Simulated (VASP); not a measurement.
# TiSi (Amm2) in VASP: a series of runs, part 4 of 6

VASP 6.6.1. The steps go on from the part before.

### Step 48. Equation of state, LDA, 14.24 Å³/atom

The input, INCAR:

```
  PREC = Accurate
  ENCUT = 400
  EDIFF = 0.01
  ISMEAR = 0
  SIGMA = 0.05
  LREAL = F
  LASPH = T
  NELM = 100
  ALGO = Normal
  ISIF = 2
  LWAVE = F
  LCHARG = F
  GGA = CA
  ADDGRID = F
```

The input, KPOINTS:

```
regular mesh
0
Gamma
  4 5 5
```

The input, POSCAR:

```
TiSi
1.0
    3.7605731540      0.0000000000      0.0000000000
    0.0000000000      1.7884462876      2.1178686032
    0.0000000000     -1.7884462876      2.1178686032
Ti Si
1 1
Direct
    0.0000000000      0.0448360000      0.0448360000
    0.5000000000      0.5566640000      0.5566640000
```

Potentials or basis: VASP PAW LDA potentials, release 64 (Ti_sv, Si).

Launch:

```console
> cat potpaw_LDA.64/Ti_sv/POTCAR potpaw_LDA.64/Si/POTCAR > POTCAR
> mpirun -np 1 vasp_std > vasp.out
```

Wall time 7.9 s (1 thread of AMD EPYC 7R43 (Zen 3), shared host); peak memory 0.08 GiB.

The run converged, but some of its settings lie outside the range that counts as converged, so its numbers aren't taken as properties of the crystal.

What came out:

```yaml
Free_energy: -15.6800 eV
Pressure: -6.4 GPa
Band_gap_on_the_k_mesh: none (metal or under the smearing width)
```

Caveat: the k mesh is coarse (spacing up to 0.46 Å⁻¹), so the values aren't converged.

### Step 49. Equation of state, LDA, 15.12 Å³/atom

INCAR is that of step 48.

KPOINTS is that of step 48.

The input, POSCAR:

```
TiSi
1.0
    3.8365648028      0.0000000000      0.0000000000
    0.0000000000      1.8245862525      2.1606653579
    0.0000000000     -1.8245862525      2.1606653579
Ti Si
1 1
Direct
    0.0000000000      0.0448360000      0.0448360000
    0.5000000000      0.5566640000      0.5566640000
```

Launch:

```console
> cat potpaw_LDA.64/Ti_sv/POTCAR potpaw_LDA.64/Si/POTCAR > POTCAR
> mpirun -np 1 vasp_std > vasp.out
```

Run time: 4.4 s. Hardware: 1 thread of AMD EPYC 7R43 (Zen 3), shared host; peak memory 0.09 GiB.

These settings aren't checked as converged: the numbers below hold their error.

Results:

| Quantity | Value |
| --- | --- |
| Free energy | -15.6003 eV |
| Pressure | -13.9 GPa |
| Largest force | 0.045 eV/Å |
| Band gap on the k mesh | none (metal or under the smearing width) |

Caveat: the k mesh is coarse (spacing up to 0.45 Å⁻¹), so the values aren't converged.

### Step 50. Equation of state, LDA, 14.24 Å³/atom

Changes to INCAR since step 49:

```diff
@@ -2,3 +2,3 @@
   ENCUT = 400
-  EDIFF = 0.01
+  EDIFF = 0.001
   ISMEAR = 0
```

KPOINTS is that of step 49.

The input, POSCAR:

```
TiSi
1.0
    3.7605731540      0.0000000000      0.0000000000
    0.0000000000      1.7884462876      2.1178686032
    0.0000000000     -1.7884462876      2.1178686032
Ti Si
1 1
Direct
    0.0000000000      0.0448360000      0.0448360000
    0.5000000000      0.5566640000      0.5566640000
```

Launch:

```console
> cat potpaw_LDA.64/Ti_sv/POTCAR potpaw_LDA.64/Si/POTCAR > POTCAR
> mpirun -np 1 vasp_std > vasp.out
```

Run time: 4 s. Hardware: 1 thread of AMD EPYC 7R43 (Zen 3), shared host; peak memory 0.09 GiB.

The run converged, but some of its settings lie outside the range that counts as converged, so its numbers aren't taken as properties of the crystal.

Results:

* Free energy: -15.6804 eV
* Pressure: -5.7 GPa
* Largest force: 0.005 eV/Å
* Band gap on the k mesh: none (metal or under the smearing width)

Caveat: the k mesh is coarse (spacing up to 0.46 Å⁻¹), so the values aren't converged.

### Step 51. Equation of state, LDA, 15.12 Å³/atom

INCAR is that of step 50.

KPOINTS is that of step 50.

The input, POSCAR:

```
TiSi
1.0
    3.8365648028      0.0000000000      0.0000000000
    0.0000000000      1.8245862525      2.1606653579
    0.0000000000     -1.8245862525      2.1606653579
Ti Si
1 1
Direct
    0.0000000000      0.0448360000      0.0448360000
    0.5000000000      0.5566640000      0.5566640000
```

Potentials or basis: VASP PAW LDA potentials, release 64 (Ti_sv, Si).

Launch:

```console
> cat potpaw_LDA.64/Ti_sv/POTCAR potpaw_LDA.64/Si/POTCAR > POTCAR
> mpirun -np 1 vasp_std > vasp.out
```

It took 4.7 s on 1 thread of AMD EPYC 7R43 (Zen 3), shared host; peak memory 0.08 GiB.

These settings aren't checked as converged: the numbers below hold their error.

Results:

```
Free energy            : -15.6000 eV
Pressure               : -11.7 GPa
Largest force          : 0.036 eV/Å
Band gap on the k mesh : none (metal or under the smearing width)
```

Caveat: the k mesh is coarse (spacing up to 0.45 Å⁻¹), so the values aren't converged.

### Step 52. Equation of state, LDA, 14.24 Å³/atom

Changes to INCAR since step 51:

```diff
@@ -2,3 +2,3 @@
   ENCUT = 400
-  EDIFF = 0.001
+  EDIFF = 1E-4
   ISMEAR = 0
```

KPOINTS is that of step 51.

The input, POSCAR:

```
TiSi
1.0
    3.7605731540      0.0000000000      0.0000000000
    0.0000000000      1.7884462876      2.1178686032
    0.0000000000     -1.7884462876      2.1178686032
Ti Si
1 1
Direct
    0.0000000000      0.0448360000      0.0448360000
    0.5000000000      0.5566640000      0.5566640000
```

Launch:

```console
> cat potpaw_LDA.64/Ti_sv/POTCAR potpaw_LDA.64/Si/POTCAR > POTCAR
> mpirun -np 1 vasp_std > vasp.out
```

Run time: 5.5 s. Hardware: 1 thread of AMD EPYC 7R43 (Zen 3), shared host; peak memory 0.08 GiB.

These settings aren't checked as converged: the numbers below hold their error.

What came out:

| Item | Value |
| --- | --- |
| Free energy | -15.6804 eV |
| Pressure | -4.0 GPa |
| Largest force | 0.005 eV/Å |
| Band gap on the k mesh | none (metal or under the smearing width) |

Caveat: the k mesh is coarse (spacing up to 0.46 Å⁻¹), so the values aren't converged.

### Step 53. Equation of state, LDA, 15.12 Å³/atom

INCAR is that of step 52.

KPOINTS is that of step 52.

The input, POSCAR:

```
TiSi
1.0
    3.8365648028      0.0000000000      0.0000000000
    0.0000000000      1.8245862525      2.1606653579
    0.0000000000     -1.8245862525      2.1606653579
Ti Si
1 1
Direct
    0.0000000000      0.0448360000      0.0448360000
    0.5000000000      0.5566640000      0.5566640000
```

Launch:

```console
> cat potpaw_LDA.64/Ti_sv/POTCAR potpaw_LDA.64/Si/POTCAR > POTCAR
> mpirun -np 1 vasp_std > vasp.out
```

Wall time 7.5 s (1 thread of AMD EPYC 7R43 (Zen 3), shared host); peak memory 0.09 GiB.

These settings aren't checked as converged: the numbers below hold their error.

Results:

* Free energy: -15.6000 eV
* Pressure: -10.6 GPa
* Largest force: 0.037 eV/Å
* Band gap on the k mesh: none (metal or under the smearing width)

Caveat: the k mesh is coarse (spacing up to 0.45 Å⁻¹), so the values aren't converged.

### Step 54. Equation of state, LDA, 14.24 Å³/atom

Changes to INCAR since step 53:

```diff
@@ -2,3 +2,3 @@
   ENCUT = 400
-  EDIFF = 1E-4
+  EDIFF = 1E-5
   ISMEAR = 0
```

KPOINTS is that of step 53.

The input, POSCAR:

```
TiSi
1.0
    3.7605731540      0.0000000000      0.0000000000
    0.0000000000      1.7884462876      2.1178686032
    0.0000000000     -1.7884462876      2.1178686032
Ti Si
1 1
Direct
    0.0000000000      0.0448360000      0.0448360000
    0.5000000000      0.5566640000      0.5566640000
```

Potentials or basis: VASP PAW LDA potentials, release 64 (Ti_sv, Si).

Launch:

```console
> cat potpaw_LDA.64/Ti_sv/POTCAR potpaw_LDA.64/Si/POTCAR > POTCAR
> mpirun -np 1 vasp_std > vasp.out
```

Wall time 5.7 s (1 thread of AMD EPYC 7R43 (Zen 3), shared host); peak memory 0.08 GiB.

These settings aren't checked as converged: the numbers below hold their error.

Results:

```
Free energy            : -15.6804 eV
Pressure               : -4.4 GPa
Largest force          : 0.004 eV/Å
Band gap on the k mesh : none (metal or under the smearing width)
```

Caveat: the k mesh is coarse (spacing up to 0.46 Å⁻¹), so the values aren't converged.

### Step 55. Equation of state, LDA, 15.12 Å³/atom

INCAR is that of step 54.

KPOINTS is that of step 54.

The input, POSCAR:

```
TiSi
1.0
    3.8365648028      0.0000000000      0.0000000000
    0.0000000000      1.8245862525      2.1606653579
    0.0000000000     -1.8245862525      2.1606653579
Ti Si
1 1
Direct
    0.0000000000      0.0448360000      0.0448360000
    0.5000000000      0.5566640000      0.5566640000
```

Launch:

```console
> cat potpaw_LDA.64/Ti_sv/POTCAR potpaw_LDA.64/Si/POTCAR > POTCAR
> mpirun -np 1 vasp_std > vasp.out
```

Wall time 5.8 s (1 thread of AMD EPYC 7R43 (Zen 3), shared host); peak memory 0.08 GiB.

The run converged, but some of its settings lie outside the range that counts as converged, so its numbers aren't taken as properties of the crystal.

What came out:

| Quantity | Value |
| --- | --- |
| Free energy | -15.6000 eV |
| Pressure | -10.9 GPa |
| Largest force | 0.038 eV/Å |
| Band gap on the k mesh | none (metal or under the smearing width) |

Caveat: the k mesh is coarse (spacing up to 0.45 Å⁻¹), so the values aren't converged.

### Step 56. Equation of state, LDA, 14.24 Å³/atom

Changes to INCAR since step 55:

```diff
@@ -2,3 +2,3 @@
   ENCUT = 400
-  EDIFF = 1E-5
+  EDIFF = 1E-6
   ISMEAR = 0
@@ -13,2 +13,2 @@
   GGA = CA
-  ADDGRID = F
+  ADDGRID = T
```

KPOINTS is that of step 55.

The input, POSCAR:

```
TiSi
1.0
    3.7605731540      0.0000000000      0.0000000000
    0.0000000000      1.7884462876      2.1178686032
    0.0000000000     -1.7884462876      2.1178686032
Ti Si
1 1
Direct
    0.0000000000      0.0448360000      0.0448360000
    0.5000000000      0.5566640000      0.5566640000
```

Launch:

```console
> cat potpaw_LDA.64/Ti_sv/POTCAR potpaw_LDA.64/Si/POTCAR > POTCAR
> mpirun -np 1 vasp_std > vasp.out
```

Run time: 6.8 s. Hardware: 1 thread of AMD EPYC 7R43 (Zen 3), shared host; peak memory 0.12 GiB.

The run converged, but some of its settings lie outside the range that counts as converged, so its numbers aren't taken as properties of the crystal.

What came out:

| Property | Result |
| --- | --- |
| Free energy | -15.6804 eV |
| Pressure | -4.4 GPa |
| Largest force | 0.004 eV/Å |
| Band gap on the k mesh | none (metal or under the smearing width) |

Caveat: the k mesh is coarse (spacing up to 0.46 Å⁻¹), so the values aren't converged.

### Step 57. Equation of state, LDA, 15.12 Å³/atom

INCAR is that of step 56.

KPOINTS is that of step 56.

The input, POSCAR:

```
TiSi
1.0
    3.8365648028      0.0000000000      0.0000000000
    0.0000000000      1.8245862525      2.1606653579
    0.0000000000     -1.8245862525      2.1606653579
Ti Si
1 1
Direct
    0.0000000000      0.0448360000      0.0448360000
    0.5000000000      0.5566640000      0.5566640000
```

Potentials or basis: VASP PAW LDA potentials, release 64 (Ti_sv, Si).

Launch:

```console
> cat potpaw_LDA.64/Ti_sv/POTCAR potpaw_LDA.64/Si/POTCAR > POTCAR
> mpirun -np 1 vasp_std > vasp.out
```

Run time: 6.7 s. Hardware: 1 thread of AMD EPYC 7R43 (Zen 3), shared host; peak memory 0.12 GiB.

The run converged, but some of its settings lie outside the range that counts as converged, so its numbers aren't taken as properties of the crystal.

Results:

| Quantity | Value |
| --- | --- |
| Free energy | -15.6000 eV |
| Pressure | -10.8 GPa |
| Largest force | 0.037 eV/Å |
| Band gap on the k mesh | none (metal or under the smearing width) |

Caveat: the k mesh is coarse (spacing up to 0.45 Å⁻¹), so the values aren't converged.

### Step 58. Equation of state, LDA, 14.24 Å³/atom

Changes to INCAR since step 57:

```diff
@@ -6,3 +6,3 @@
   LREAL = F
-  LASPH = T
+  LASPH = F
   NELM = 100
@@ -13,2 +13,2 @@
   GGA = CA
-  ADDGRID = T
+  ADDGRID = F
```

KPOINTS is that of step 57.

The input, POSCAR:

```
TiSi
1.0
    3.7605731540      0.0000000000      0.0000000000
    0.0000000000      1.7884462876      2.1178686032
    0.0000000000     -1.7884462876      2.1178686032
Ti Si
1 1
Direct
    0.0000000000      0.0448360000      0.0448360000
    0.5000000000      0.5566640000      0.5566640000
```

Launch:

```console
> cat potpaw_LDA.64/Ti_sv/POTCAR potpaw_LDA.64/Si/POTCAR > POTCAR
> mpirun -np 1 vasp_std > vasp.out
```

Run time: 5.1 s. Hardware: 1 thread of AMD EPYC 7R43 (Zen 3), shared host; peak memory 0.08 GiB.

The run converged, but some of its settings lie outside the range that counts as converged, so its numbers aren't taken as properties of the crystal.

Results:

```yaml
Free_energy: -15.6804 eV
Pressure: -4.4 GPa
Largest_force: 0.004 eV/Å
Band_gap_on_the_k_mesh: none (metal or under the smearing width)
```

Caveat: the k mesh is coarse (spacing up to 0.46 Å⁻¹), so the values aren't converged.

### Step 59. Equation of state, LDA, 15.12 Å³/atom

INCAR is that of step 58.

KPOINTS is that of step 58.

The input, POSCAR:

```
TiSi
1.0
    3.8365648028      0.0000000000      0.0000000000
    0.0000000000      1.8245862525      2.1606653579
    0.0000000000     -1.8245862525      2.1606653579
Ti Si
1 1
Direct
    0.0000000000      0.0448360000      0.0448360000
    0.5000000000      0.5566640000      0.5566640000
```

Launch:

```console
> cat potpaw_LDA.64/Ti_sv/POTCAR potpaw_LDA.64/Si/POTCAR > POTCAR
> mpirun -np 1 vasp_std > vasp.out
```

Wall time 6.7 s (1 thread of AMD EPYC 7R43 (Zen 3), shared host); peak memory 0.09 GiB.

The run converged, but some of its settings lie outside the range that counts as converged, so its numbers aren't taken as properties of the crystal.

Results:

```
Free energy            : -15.6000 eV
Pressure               : -10.8 GPa
Largest force          : 0.038 eV/Å
Band gap on the k mesh : none (metal or under the smearing width)
```

Caveat: the k mesh is coarse (spacing up to 0.45 Å⁻¹), so the values aren't converged.

### Step 60. Equation of state, LDA, 14.24 Å³/atom

The input, INCAR:

```
  PREC = Normal
  ENCUT = 400
  EDIFF = 1E-4
  ISMEAR = 0
  SIGMA = 0.05
  LREAL = Auto
  LASPH = T
  NELM = 100
  ALGO = Normal
  ISIF = 2
  LWAVE = F
  LCHARG = F
  GGA = CA
  ADDGRID = F
```

KPOINTS is that of step 59.

The input, POSCAR:

```
TiSi
1.0
    3.7605731540      0.0000000000      0.0000000000
    0.0000000000      1.7884462876      2.1178686032
    0.0000000000     -1.7884462876      2.1178686032
Ti Si
1 1
Direct
    0.0000000000      0.0448360000      0.0448360000
    0.5000000000      0.5566640000      0.5566640000
```

Potentials or basis: VASP PAW LDA potentials, release 64 (Ti_sv, Si).

Launch:

```console
> cat potpaw_LDA.64/Ti_sv/POTCAR potpaw_LDA.64/Si/POTCAR > POTCAR
> mpirun -np 1 vasp_std > vasp.out
```

It took 4.3 s on 1 thread of AMD EPYC 7R43 (Zen 3), shared host; peak memory 0.08 GiB.

These settings aren't checked as converged: the numbers below hold their error.

What came out:

```
Free energy            : -15.6790 eV
Pressure               : -4.0 GPa
Band gap on the k mesh : none (metal or under the smearing width)
```

Caveat: the k mesh is coarse (spacing up to 0.46 Å⁻¹), so the values aren't converged.

### Step 61. Equation of state, LDA, 15.12 Å³/atom

INCAR is that of step 60.

KPOINTS is that of step 60.

The input, POSCAR:

```
TiSi
1.0
    3.8365648028      0.0000000000      0.0000000000
    0.0000000000      1.8245862525      2.1606653579
    0.0000000000     -1.8245862525      2.1606653579
Ti Si
1 1
Direct
    0.0000000000      0.0448360000      0.0448360000
    0.5000000000      0.5566640000      0.5566640000
```

Launch:

```console
> cat potpaw_LDA.64/Ti_sv/POTCAR potpaw_LDA.64/Si/POTCAR > POTCAR
> mpirun -np 1 vasp_std > vasp.out
```

It took 4.6 s on 1 thread of AMD EPYC 7R43 (Zen 3), shared host; peak memory 0.07 GiB.

The run converged, but some of its settings lie outside the range that counts as converged, so its numbers aren't taken as properties of the crystal.

Results:

| Quantity | Value |
| --- | --- |
| Free energy | -15.5986 eV |
| Pressure | -10.6 GPa |
| Largest force | 0.016 eV/Å |
| Band gap on the k mesh | none (metal or under the smearing width) |

Caveat: the k mesh is coarse (spacing up to 0.45 Å⁻¹), so the values aren't converged.

### Step 62. Equation of state, LDA, 14.24 Å³/atom

The input, INCAR:

```
  PREC = Accurate
  ENCUT = 250
  EDIFF = 1E-6
  ISMEAR = 0
  SIGMA = 0.05
  LREAL = F
  LASPH = T
  NELM = 100
  ALGO = Normal
  ISIF = 2
  LWAVE = F
  LCHARG = F
  GGA = CA
  ADDGRID = F
```

The input, KPOINTS:

```
regular mesh
0
Gamma
  5 7 7
```

The input, POSCAR:

```
TiSi
1.0
    3.7605731540      0.0000000000      0.0000000000
    0.0000000000      1.7884462876      2.1178686032
    0.0000000000     -1.7884462876      2.1178686032
Ti Si
1 1
Direct
    0.0000000000      0.0448360000      0.0448360000
    0.5000000000      0.5566640000      0.5566640000
```

Launch:

```console
> cat potpaw_LDA.64/Ti_sv/POTCAR potpaw_LDA.64/Si/POTCAR > POTCAR
> mpirun -np 1 vasp_std > vasp.out
```

Wall time 8.6 s (1 thread of AMD EPYC 7R43 (Zen 3), shared host); peak memory 0.08 GiB.

The run converged, but a check on its numbers failed (symmetry, net force, bounds or a known fault of this set-up), so they aren't taken as properties of the crystal.

Caveat: the cutoff lies under the usual one of these potentials, so the numbers hold a large basis-set error.

### Step 63. Equation of state, LDA, 15.12 Å³/atom

INCAR is that of step 62.

KPOINTS is that of step 62.

The input, POSCAR:

```
TiSi
1.0
    3.8365648028      0.0000000000      0.0000000000
    0.0000000000      1.8245862525      2.1606653579
    0.0000000000     -1.8245862525      2.1606653579
Ti Si
1 1
Direct
    0.0000000000      0.0448360000      0.0448360000
    0.5000000000      0.5566640000      0.5566640000
```

Potentials or basis: VASP PAW LDA potentials, release 64 (Ti_sv, Si).

Launch:

```console
> cat potpaw_LDA.64/Ti_sv/POTCAR potpaw_LDA.64/Si/POTCAR > POTCAR
> mpirun -np 1 vasp_std > vasp.out
```

Run time: 7.2 s. Hardware: 1 thread of AMD EPYC 7R43 (Zen 3), shared host; peak memory 0.08 GiB.

The run converged, but a check on its numbers failed (symmetry, net force, bounds or a known fault of this set-up), so they aren't taken as properties of the crystal.

Caveat: the cutoff lies under the usual one of these potentials, so the numbers hold a large basis-set error.

### Step 64. Equation of state, LDA, 14.24 Å³/atom

Changes to INCAR since step 63:

```diff
@@ -1,3 +1,3 @@
   PREC = Accurate
-  ENCUT = 250
+  ENCUT = 500
   EDIFF = 1E-6
```

The input, KPOINTS:

```
regular mesh
0
Gamma
  4 5 5
```

The input, POSCAR:

```
TiSi
1.0
    3.7605731540      0.0000000000      0.0000000000
    0.0000000000      1.7884462876      2.1178686032
    0.0000000000     -1.7884462876      2.1178686032
Ti Si
1 1
Direct
    0.0000000000      0.0448360000      0.0448360000
    0.5000000000      0.5566640000      0.5566640000
```

Launch:

```console
> cat potpaw_LDA.64/Ti_sv/POTCAR potpaw_LDA.64/Si/POTCAR > POTCAR
> mpirun -np 1 vasp_std > vasp.out
```

Run time: 12 s. Hardware: 1 thread of AMD EPYC 7R43 (Zen 3), shared host; peak memory 0.09 GiB.

The run converged, but some of its settings lie outside the range that counts as converged, so its numbers aren't taken as properties of the crystal.

What came out:

- Free energy: -15.6844 eV
- Pressure: -4.1 GPa
- Largest force: 0.003 eV/Å
- Band gap on the k mesh: none (metal or under the smearing width)

Caveat: the k mesh is coarse (spacing up to 0.46 Å⁻¹), so the values aren't converged.

### Step 65. Equation of state, LDA, 15.12 Å³/atom

INCAR is that of step 64.

KPOINTS is that of step 64.

The input, POSCAR:

```
TiSi
1.0
    3.8365648028      0.0000000000      0.0000000000
    0.0000000000      1.8245862525      2.1606653579
    0.0000000000     -1.8245862525      2.1606653579
Ti Si
1 1
Direct
    0.0000000000      0.0448360000      0.0448360000
    0.5000000000      0.5566640000      0.5566640000
```

Launch:

```console
> cat potpaw_LDA.64/Ti_sv/POTCAR potpaw_LDA.64/Si/POTCAR > POTCAR
> mpirun -np 1 vasp_std > vasp.out
```

Wall time 9.8 s (1 thread of AMD EPYC 7R43 (Zen 3), shared host); peak memory 0.1 GiB.

These settings aren't checked as converged: the numbers below hold their error.

Results:

```
Free energy            : -15.6033 eV
Pressure               : -10.5 GPa
Largest force          : 0.038 eV/Å
Band gap on the k mesh : none (metal or under the smearing width)
```

Caveat: the k mesh is coarse (spacing up to 0.45 Å⁻¹), so the values aren't converged.

### Step 66. Equation of state, LDA, 14.24 Å³/atom

Changes to INCAR since step 65:

```diff
@@ -1,3 +1,3 @@
   PREC = Accurate
-  ENCUT = 500
+  ENCUT = 300
   EDIFF = 1E-6
```

The input, KPOINTS:

```
regular mesh
0
Gamma
  5 7 7
```

The input, POSCAR:

```
TiSi
1.0
    3.7605731540      0.0000000000      0.0000000000
    0.0000000000      1.7884462876      2.1178686032
    0.0000000000     -1.7884462876      2.1178686032
Ti Si
1 1
Direct
    0.0000000000      0.0448360000      0.0448360000
    0.5000000000      0.5566640000      0.5566640000
```

Potentials or basis: VASP PAW LDA potentials, release 64 (Ti_sv, Si).

Launch:

```console
> cat potpaw_LDA.64/Ti_sv/POTCAR potpaw_LDA.64/Si/POTCAR > POTCAR
> mpirun -np 1 vasp_std > vasp.out
```

It took 6.2 s on 1 thread of AMD EPYC 7R43 (Zen 3), shared host; peak memory 0.08 GiB.

The run converged, but some of its settings lie outside the range that counts as converged, so its numbers aren't taken as properties of the crystal.

What came out:

```yaml
Free_energy: -15.7396 eV
Largest_force: 0.049 eV/Å
Band_gap_on_the_k_mesh: none (metal or under the smearing width)
```

Caveat: the cutoff is under 1.25 times the usual one of these potentials, so pressure, stress and relaxed cells hold a basis-set (Pulay) error.

(Continued in part 5 of 6.)
